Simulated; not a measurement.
# ZnAg: changes ranked by their effect on the pressure

```
CELL_PARAMETERS angstrom
3.15600 0.00000 0.00000
0.00000 3.15600 0.00000
0.00000 0.00000 3.15600
ATOMIC_POSITIONS crystal
Zn 0.50000 0.50000 0.50000
Ag 0.00000 0.00000 0.00000
```

Atom numbers follow the list: Zn1, Ag2.

The cell is COD entry 9008800, as deposited and not checked against the literature; nothing was relaxed.

These are results of DFT, PBE, all-electron LAPW, scalar-relativistic, not measurements.

Sampling and basis: a Γ-centred 12×12×12 k mesh, Fermi–Dirac smearing of 0.03 eV, basis error target 0.25 meV/atom, no spin polarisation.

In this reference run the pressure is 2.7 GPa (positive in compression). Each change below is made alone, on the same k mesh, with fractional coordinates held unless an atom is moved; x, y and z are the Cartesian axes.

One change shifts the pressure by -4.0 GPa. Which?
A. z strained by +2 % at fixed volume
B. volume scaled by 1.03
C. volume scaled by 0.97
D. functional r2scan
E. functional lda
F. functional pbesol

D. The others give: functional pbesol, -6.4 GPa; volume scaled by 1.03, -2.9 GPa; functional lda, -10.8 GPa; z strained by +2 % at fixed volume, 0.0 GPa; volume scaled by 0.97, +3.5 GPa.

Time and hardware: 7 timed runs behind this (inputs of 2 atoms) took 14 to 79 s of wall time each (median 31 s), on one thread of AMD EPYC 7R43 (Zen 3) or Arm Neoverse V1 (where recorded). Some hosts were shared, so the times are rough. The program was a development build.
